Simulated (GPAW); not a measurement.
Here is a GPAW 26.7.0 calculation.

run.py

```python
from ase.dft.bandgap import bandgap
from ase.io import read, write
from ase.units import GPa
from gpaw import GPAW, PW

atoms = read('SiC.xyz')

calc = GPAW(mode=PW(800),
            xc='PBE',
            kpts={'size': (10, 10, 10), 'gamma': True},
            occupations={'name': 'methfessel-paxton', 'order': 0, 'width': 0.028000000000000004},
            nbands=11,
            convergence={'density': 1e-05, 'energy': 1e-05},
            maxiter=150,
            txt='gpaw.txt')
atoms.calc = calc
energy = atoms.get_potential_energy()
forces = atoms.get_forces()
stress = atoms.get_stress()
calc.write('gs.gpw')
write('result.traj', atoms)
print(f'Energy: {energy:.6f} eV')
print('Forces (eV/A):')
print(forces.round(4))
print('Stress (GPa):', (stress / GPa).round(3))
print('Fermi level:', round(calc.get_fermi_level(), 4), 'eV')
print(f'Gap: {bandgap(calc)[0]:.4f} eV, direct: {bandgap(calc, direct=True)[0]:.4f} eV')
```

File SiC.xyz:

```xyz
2
Lattice="0.0000000000 2.1790000000 2.1790000000 2.1790000000 0.0000000000 2.1790000000 2.1790000000 2.1790000000 0.0000000000" Properties=species:S:1:pos:R:3 pbc="T T T"
Si     0.0000000000      0.0000000000      0.0000000000
C      3.2685000000      3.2685000000      3.2685000000
```

Potentials or basis: GPAW PAW data sets (gpaw-data 1.2.1), pw.

The run is started by

```bash
$ OMP_NUM_THREADS=1 python run.py
```

**Question.** Estimate the pressure.

**Answer.** 4.5 GPa.

**Question.** Estimate the band gap on the k mesh.

**Answer.** 1.35 eV, indirect (least direct gap 4.54 eV).

**The experiment to reproduce.**

“Insight into the structural, elastic and electronic properties of a new orthorhombic 6O-SiC polytype”, 2020, pmc:7200658 quotes, for a bulk crystal of SiC: band gap 2.4 eV (indirect).

A measured gap of SiC is 2.4 eV (indirect; quoted in “Insight into the structural, elastic and electronic properties of a new orthorhombic 6O-SiC polytype”, 2020, pmc:7200658); the calculated 1.35 eV misses it by -1.05 eV. The value is that of PBE on a finite k mesh, which can miss the band edges, without temperature or zero-point motion. Semilocal functionals fall short of measured gaps as a rule.

Timing: the PBE single point behind this (2 atoms in its input) needed 9.6 s (wall time) on one thread of Intel Xeon Platinum 8488C (Sapphire Rapids). The host was shared, so the time is rough.
